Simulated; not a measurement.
This log comes from an electronic-structure code, run on HfSO (P2_13) from a database structure. The geometry is the r2SCAN+rVV10 minimum.

Structure:
```xyz
12
Lattice="5.6636 0.0000 0.0000 0.0000 5.6636 0.0000 0.0000 0.0000 5.6636" Properties=species:S:1:pos:R:3 pbc="T T T"
Hf    3.8513    4.6441    1.0195
Hf    4.6441    1.0195    3.8513
Hf    1.0195    3.8513    4.6441
Hf    1.8123    1.8123    1.8123
S     5.1986    2.3668    0.4651
S     0.4651    5.1986    2.3668
S     2.3668    0.4651    5.1986
S     3.2969    3.2969    3.2969
O     2.2933    3.3704    0.5386
O     3.3704    0.5386    2.2933
O     5.1251    5.1251    5.1251
O     0.5386    2.2933    3.3704
```

The log, with set-up remarks and timings taken out:
```
scf.n_extra_bands = 7 over 76 filled bands (N_el = 152.0): the run solves 83 bands
Crystal: 12 atoms, lattice volume = 181.670 Å³
Basis set: ecut = 500 eV, 4625 PW (Γ)
Symmetry: 12 space group operations
Space group: P213 (ITA 198)
k-points: 24 of 216 (time reversal used)
rVV10 density: all electrons in the spheres
preconditioner: auto → Resta (q_TF=auto, 2.648 Å⁻¹)  ε∞=4.9  [insulator: Δε(μ)=3.322 eV  σ=0.030 eV  ℏωp=33.1 eV]
SCF 1 converged in 8 iterations: F = -68838.818985 eV  dr2 = 1.42e-8
Free energy (F): -68838.818985 eV
Fermi energy:    14.352009 eV
--- Per-component energies (eV) ---
  E_band       = -366.002838
  E_kinetic    = 2820.111065
  E_local      = -26908.317333
  E_nonlocal   = -4688.423921
  E_hartree    = 12376.815543
  E_xc         = -1783.145888
  E_vxc        = -1972.871170
  E_paw        = -30882.272472
  E_vpaw       = 5529.053864
  E_vtau       = 100.806839
  E_ewald      = -19774.308322
  E_core_change = 0.719257
--- Forces (eV/Å), atoms counted from 1 ---
  atom   1  Hf      0.00894    -0.00894      0.00894
  atom   2  Hf    -0.00894      0.00894      0.00894
  atom   3  Hf      0.00894      0.00894    -0.00894
  atom   4  Hf    -0.00894    -0.00894    -0.00894
  atom   5  S     -0.00459    -0.00459      0.00459
  atom   6  S       0.00459    -0.00459    -0.00459
  atom   7  S     -0.00459      0.00459    -0.00459
  atom   8  S       0.00459      0.00459      0.00459
  atom   9  O       0.00117    -0.00117    -0.00117
  atom  10  O     -0.00117    -0.00117      0.00117
  atom  11  O       0.00117      0.00117      0.00117
  atom  12  O     -0.00117      0.00117    -0.00117
--- Stress (GPa, compression-positive) ---
        0.010128       0.000000       0.000000
        0.000000       0.010128       0.000000
        0.000000       0.000000       0.010128
  P = ⅓ Tr σ = 0.0101 GPa (0.101 kbar)
--- Band table (eV; the first three rows and the last of 24) ---
  k-point 0: bands = […, 11.0192, 11.0192, 12.0500, 12.7228, 12.7228, 12.7228, 16.8718, 16.8718, 16.9187, 16.9187, …]
  k-point 1: bands = […, 11.1909, 11.2627, 12.1114, 12.3159, 12.6001, 12.6640, 16.7276, 16.8569, 16.8842, 16.9176, …]
  k-point 2: bands = […, 11.4143, 11.4419, 11.6835, 12.2059, 12.3379, 12.4791, 16.6998, 16.7656, 16.8117, 16.8888, …]
  k-point 23: bands = […, 11.2956, 11.2956, 11.9981, 11.9981, 11.9981, 11.9981, 16.1102, 16.1102, 16.1102, 16.1102, …]
```

Levels at the listed points, from bands.tsv (eV from the Fermi energy, bands near the gap, counted from 0):
```tsv
# k_distance	band_71	band_72	band_73	band_74	band_75	band_76	band_77	band_78	band_79
# fermi_ev = 14.352009
# [0, 0, 0] at k_distance = 0.000000
# [0, 0.5, 0] at k_distance = 0.554697
# [0.5, 0.5, 0] at k_distance = 1.109393
# [0.5, 0.5, 0.5] at k_distance = 1.664090
# [0.5, 0, 0] at k_distance = 2.448550
# levels_relative_to = fermi_ev
0.000	-3.333	-2.302	-1.629	-1.629	-1.629	2.520	2.520	2.567	2.567
0.555	-2.936	-2.323	-2.323	-2.064	-2.064	2.393	2.393	2.435	2.435
1.109	-3.000	-2.526	-2.526	-2.340	-2.340	2.214	2.214	2.263	2.263
1.664	-3.056	-2.354	-2.354	-2.354	-2.354	1.758	1.758	1.758	1.758
2.449	-2.936	-2.323	-2.323	-2.064	-2.064	2.393	2.393	2.435	2.435
```
In order the rows are Γ, X, M, R, X₁.

Question: Which of these blocks stood in the input: relax, gw, phonons, dielectric, magnetization (spin_orbit)?

Answer: None of them. A single point prints forces and stress when the output block asks for them.

Question: Which k mesh was typed?

Answer: 6×6×6, Γ-centred.

Question: How were the bands filled?

Answer: With smearing of width σ = 0.03 eV (Fermi-Dirac in this run).

Question: Which functional?

Answer: r2SCAN+rVV10. The term E_vtau belongs to a meta-GGA, which reads the kinetic-energy density. Close relatives of this functional can't be ruled out from these lines alone.

Run as `dft run input.yaml --threads 4 --pin off --max-ram 4608MiB --backend cpu --events-out ev --progress --plain --runs-dir out`. Wall time 36 s on 4 threads of Arm Neoverse V1, with other jobs on the host; peak host memory 1.3 GiB.

No spin polarisation and no zero-point or thermal motion.

Spin-orbit coupling is left out, which matters wherever the heavy atoms make up the band edges.
